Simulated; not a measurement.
# YTiO3 (Pnma): which magnetic order lies lowest

One table from this session's results is given with a row withheld; the runs are named, their logs left out.

Program: an electronic-structure code. Level of theory: DFT r²SCAN, scalar-relativistic, plane waves, PAW. These are calculated values, not measurements.

### The system as given

It takes space group Pnma (No. 62, orthorhombic). Conventional cell: a = 5.711 Å, b = 7.595 Å, c = 5.305 Å, α = 90.00°, β = 90.00°, γ = 90.00°. Y (site symmetry m) has 6 O at 2.23 to 2.49 Å as nearest neighbours. Around Ti (site symmetry -1) lie 6 O at 2.02 to 2.07 Å. O (site symmetry m) is surrounded by 2 Ti at 2.02 Å and 2 Y at 2.23 to 2.31 Å. Around O (site symmetry 1) lie 2 Ti at 2.02 to 2.07 Å and 2 Y at 2.29 to 2.49 Å.

As a file:

```cif
data_structure
_symmetry_space_group_name_H-M 'Pnma'
_symmetry_Int_Tables_number 62
_cell_length_a 5.7105
_cell_length_b 7.5954
_cell_length_c 5.3046
_cell_angle_alpha 90.000
_cell_angle_beta 90.000
_cell_angle_gamma 90.000
_cell_volume 230.08
loop_
_atom_site_label
_atom_site_type_symbol
_atom_site_symmetry_multiplicity
_atom_site_Wyckoff_symbol
_atom_site_fract_x
_atom_site_fract_y
_atom_site_fract_z
_atom_site_occupancy
Y1 Y 4 c 0.07534 0.25000 0.97607 1
Ti1 Ti 4 b 0.50000 0.00000 0.00000 1
O1 O 4 c 0.45679 0.25000 0.12279 1
O2 O 8 d 0.30744 0.05730 0.69027 1
```

An earlier run at r²SCAN left this cell at 11.504 Å³/atom and -0.03 GPa (4×4×6 mesh).

Set-up of the first run:

Input file input.yaml:

```yaml
crystal:
  lattice:
    - [5.710507552, 0.0, 0.0]
    - [0.0, 7.5954242227, 0.0]
    - [0.0, 0.0, 5.304553681]
  atoms:
    - { symbol: "Y", position: [0.07533502, 0.25, 0.9760719552] }
    - { symbol: "Y", position: [0.42466498, 0.75, 0.4760719552] }
    - { symbol: "Y", position: [0.57533502, 0.25, 0.5239280448] }
    - { symbol: "Y", position: [0.92466498, 0.75, 0.0239280448] }
    - { symbol: Ti, position: [0.5, 0.0, 0.0], spin: 1.0 }
    - { symbol: Ti, position: [0.0, 0.0, 0.5], spin: -1.0 }
    - { symbol: Ti, position: [0.0, 0.5, 0.5], spin: 1.0 }
    - { symbol: Ti, position: [0.5, 0.5, 0.0], spin: -1.0 }
    - { symbol: O, position: [0.4567877171, 0.25, 0.1227874907] }
    - { symbol: O, position: [0.0432122829, 0.75, 0.6227874907] }
    - { symbol: O, position: [0.9567877171, 0.25, 0.3772125093] }
    - { symbol: O, position: [0.5432122829, 0.75, 0.8772125093] }
    - { symbol: O, position: [0.3074371165, 0.0572979525, 0.6902701025] }
    - { symbol: O, position: [0.1925628835, 0.9427020475, 0.1902701025] }
    - { symbol: O, position: [0.8074371165, 0.4427020475, 0.8097298975] }
    - { symbol: O, position: [0.6925628835, 0.5572979525, 0.3097298975] }
    - { symbol: O, position: [0.6925628835, 0.9427020475, 0.3097298975] }
    - { symbol: O, position: [0.8074371165, 0.0572979525, 0.8097298975] }
    - { symbol: O, position: [0.1925628835, 0.5572979525, 0.1902701025] }
    - { symbol: O, position: [0.3074371165, 0.4427020475, 0.6902701025] }
basis:
  ecutwfc: 500
  ecutrho_ratio: 4
kpoints:
  mp_grid: { grid: [4, 4, 6] }
hamiltonian:
  xc: r2scan
scf:
  occupations: { method: gaussian, width: 0.05 }
  lower_state_search: "off"
output:
  forces: true
  stress: true
  eigenvalues: true
  populations: true
magnetization:
  spin_polarized: true
```

On the command line:

```bash
$ dft run input.yaml --threads 8 --pin off --max-ram 22528MiB --backend cpu --events-out ev --progress --plain --runs-dir out
```

Steps of the session up to this table: Antiferromagnetic, in the cell as typed; No spin polarisation.

One table of the session follows, with a row left open; its other results are not shown here.

| order | above the lowest (meV/atom) | largest moment (μB) | pressure (GPa) | gap on the mesh (eV) |
| --- | --- | --- | --- | --- |
| ferromagnetic | ? | ? | ? | ? |
| antiferromagnetic, in the cell as typed (1) | 9.1 | 0.55 | 0.1 | 0.43 |
| antiferromagnetic, in the cell as typed (2) | 8.3 | 0.56 | 0.2 | 0.36 |
| no spin polarisation | 51.6 | 0.00 | -1.6 | 0.00 |

Q: Estimate the row for ferromagnetic from the others.

The run gave: above the lowest (meV/atom): 0.0; largest moment (μB): 0.65; pressure (GPa): 0.0; gap on the mesh (eV): 0.15. In the column «above the lowest (meV/atom)» it is the lowest.

The first row is the run of the earlier session that started with parallel moments (-1615.9487 eV/atom).

To keep in mind: Only these orders were tried, at zero temperature; the one found in experiment may not be among them. Warnings in the runs' records: stability check not made.

Wall-clock times with 20 atoms in the input, where recorded: r2SCAN single point (3 runs), 18 to 87 s each; r2SCAN fixed-volume relaxation, 2 min. They ran on 8 threads of AMD EPYC 7R43 (Zen 3). The times give a sense of scale, and aren't a controlled comparison. The hosts were shared, so the times are rough. The program was a development build.
